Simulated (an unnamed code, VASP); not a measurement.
# Two plane-wave programs on Cr

Contents of INCAR:

```
ALGO     = Normal         # electronic algorithm
EDIFF    = 1E-7           # SCF threshold, eV
EDIFFG   = -0.005         # ionic threshold
ENCUT    = 600            # plane-wave cutoff, eV
GGA      = PE             # functional
IBRION   = 2              # ionic algorithm
ISIF     = 3              # what is computed and relaxed
ISMEAR   = 0              # smearing method
LASPH    = T              # aspherical terms in the spheres
LCHARG   = F              # write CHGCAR
LREAL    = F              # projectors in reciprocal space
LWAVE    = F              # write WAVECAR
NELM     = 100            # most SCF steps
NSW      = 100            # ionic steps
PREC     = Accurate       # precision mode
SIGMA    = 0.1            # smearing width, eV
```

File KPOINTS:

```
k-points
0
Gamma
  20 20 20
```

Contents of POSCAR:

```
Cr
1.0
   -1.4248462176      1.4248462176      1.4248462176
    1.4248462176     -1.4248462176      1.4248462176
    1.4248462176      1.4248462176     -1.4248462176
Cr
1
Direct
    0.0000000000      0.0000000000      0.0000000000
```

Input for the unnamed code:

```yaml
crystal:
  lattice:
    - [-1.4248462187, 1.4248462187, 1.4248462187]
    - [1.4248462187, -1.4248462187, 1.4248462187]
    - [1.4248462187, 1.4248462187, -1.4248462187]
  atoms:
    - { symbol: Cr, position: [0.0, 0.0, 0.0] }
basis:
  ecutwfc: 420
kpoints:
  mp_grid: { grid: [20, 20, 20] }
hamiltonian:
  xc: pbe
scf:
  occupations: { method: gaussian, width: 0.1 }
output:
  forces: true
  stress: true
  eigenvalues: true
relax:
  adjacent_minimum: "off"
  f_tol: 0.005
  max_steps: 80
  cell: { stress_tol: 0.05 }
```

Alike in both runs: task relaxation of cell and atoms; functional PBE; k mesh 20 × 20 × 20; occupations gaussian, width 0.1 eV; no spin polarisation.

|  | VASP | unnamed code |
| --- | --- | --- |
| version | VASP 6.6.1 | unnamed code |
| potentials or method | VASP PAW PBE potentials, release 64 (Cr_pv) | scalar-relativistic, plane waves, PAW |
| plane-wave cutoff (eV) | 600 | 420 |
| valence electrons in the cell | 12 | 14 |

The unnamed code gave:

| Item | Value |
| --- | --- |
| gap on the k mesh at the Fermi level, each at its own relaxed structure (eV) | none |
| relaxed volume (Å³/atom) | 11.55 |
| relaxed cell length with the largest relative difference (Å) | 2.466 |

Problem. Which values does VASP return?

Solution. gap on the k mesh at the Fermi level, each at its own relaxed structure (eV): none; relaxed volume (Å³/atom): 11.52; relaxed cell length with the largest relative difference (Å): 2.465.

A gap of «none» marks a metal or a gap that the smearing closes. The two sets of potentials don't hold the same shells in valence.

Caveats: the run has no spin polarisation. Spin polarisation is off, so any magnetic state and its effect on volume and gap are missing.

Cost of the runs:

|  | unnamed code | VASP |
| --- | --- | --- |
| wall time | 3.8 s | not given |
| run on | 2 threads | 1 core |
| processor | Arm Neoverse V2 | Intel Xeon 6975P-C (Granite Rapids) |
| launch command | `dft run input.yaml --threads 2 --pin off --max-ram 5120MiB --backend cpu --events-out ev --progress --plain --runs-dir out` | `mpirun -np 1 vasp_std > vasp.out` |

Each time is that of a single run on a host shared with other jobs, which can slow it. The unnamed code's time covers its whole relaxation, of 4 steps. The unnamed code was a development build.
